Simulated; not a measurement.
Calculated quadrupolar parameters for KAlB4H16

The cell is a Materials Project structure (computed, not necessarily an observed phase), atoms as given.

```
K Al B H
1.0
     0.00000    6.74546    7.41068
     4.96440    0.00000    7.41068
     4.96440    6.74546    0.00000
K Al B H
2 2 8 32
Direct
  0.00000 0.00000 0.00000
  0.25000 0.25000 0.25000
  0.75000 0.75000 0.75000
  0.50000 0.50000 0.50000
  0.32409 0.48130 0.81200
  0.38262 0.81200 0.48130
  0.81200 0.38262 0.32409
  0.48130 0.32409 0.38262
  0.92591 0.76870 0.43800
  0.86738 0.43800 0.76870
  0.43800 0.86738 0.92591
  0.76870 0.92591 0.86738
  0.50075 0.39519 0.73081
  0.37325 0.73081 0.39519
  0.73081 0.37325 0.50075
  0.39519 0.50075 0.37325
  0.74925 0.85481 0.51919
  0.87675 0.51919 0.85481
  0.51919 0.87675 0.74925
  0.85481 0.74925 0.87675
  0.29045 0.35909 0.87902
  0.47145 0.87902 0.35909
  0.87902 0.47145 0.29045
  0.35909 0.29045 0.47145
  0.95955 0.89091 0.37098
  0.77855 0.37098 0.89091
  0.37098 0.77855 0.95955
  0.89091 0.95955 0.77855
  0.25629 0.57045 0.69792
  0.47534 0.69792 0.57045
  0.69792 0.47534 0.25629
  0.57045 0.25629 0.47534
  0.99371 0.67955 0.55208
  0.77466 0.55208 0.67955
  0.55208 0.77466 0.99371
  0.67955 0.99371 0.77466
  0.26783 0.59517 0.91674
  0.22025 0.91674 0.59517
  0.91674 0.22025 0.26783
  0.59517 0.26783 0.22025
  0.98217 0.65483 0.33326
  0.02975 0.33326 0.65483
  0.33326 0.02975 0.98217
  0.65483 0.98217 0.02975
```

Atom numbers follow the list; atoms alike are taken as one site, whose name carries the number of the first.

The numbers come from a DFT calculation (r2SCAN, plane waves and PAW, scalar-relativistic, 500 eV cutoff, Γ-centred 4×4×4 k-points, Fermi–Dirac smearing 0.02 eV).

V_zz is the principal component of the electric field gradient with the largest magnitude, η = (V_xx − V_yy)/V_zz and C_Q = eQV_zz/h. Directions are in the Cartesian axes of the cell vectors above, for the atom listed; none is given where the gradient is under 0.02 or η is above 0.95.

| site | first atom | first shell | V_zz (10²¹ V/m²) | η | direction of V_zz (x, y, z) |
| --- | --- | --- | --- | --- | --- |
| K | 1 | 8 H at 2.81–2.91 Å | 0.72 | 0.87 | 0.00 0.00 1.00 |
| Al | 3 | 8 H at 1.85–1.88 Å | 0.97 | 0.18 | 0.00 1.00 0.00 |
| B | 5 | 4 H at 1.21–1.25 Å, 1 Al at 2.25 Å | -1.09 | 0.34 | 0.63 0.03 0.78 |
| H13 | 13 | 1 B at 1.25 Å; also 1 Al at 1.85 Å | 1.48 | 0.44 | 0.70 -0.42 -0.58 |
| H21 | 21 | 1 B at 1.21 Å | 1.90 | 0.04 | 0.21 -0.21 0.96 |
| H29 | 29 | 1 B at 1.24 Å; also 1 Al at 1.88 Å | 1.53 | 0.41 | 0.17 0.97 -0.19 |
| H37 | 37 | 1 B at 1.21 Å | 1.91 | 0.03 | 0.90 0.25 0.35 |

At H13, H21, H29 and H37 V_zz points along its bond to B (within 7°) in each case.

With these PAW files V_zz is typically within 2 to 3 % of all-electron values, but misses above 10 % occur on Al. The lattice is static: at room temperature BH₄ may turn and average the couplings of its hydrogen.

The run took 2.4 min of wall time (2.4 min of CPU time) and 2.3 GiB at its peak, on 1 thread of Arm Neoverse V2 (aarch64; 8 cores open to the job, memory cap 2.5 GiB, no GPU), a shared host with a load of 0.4 a core.
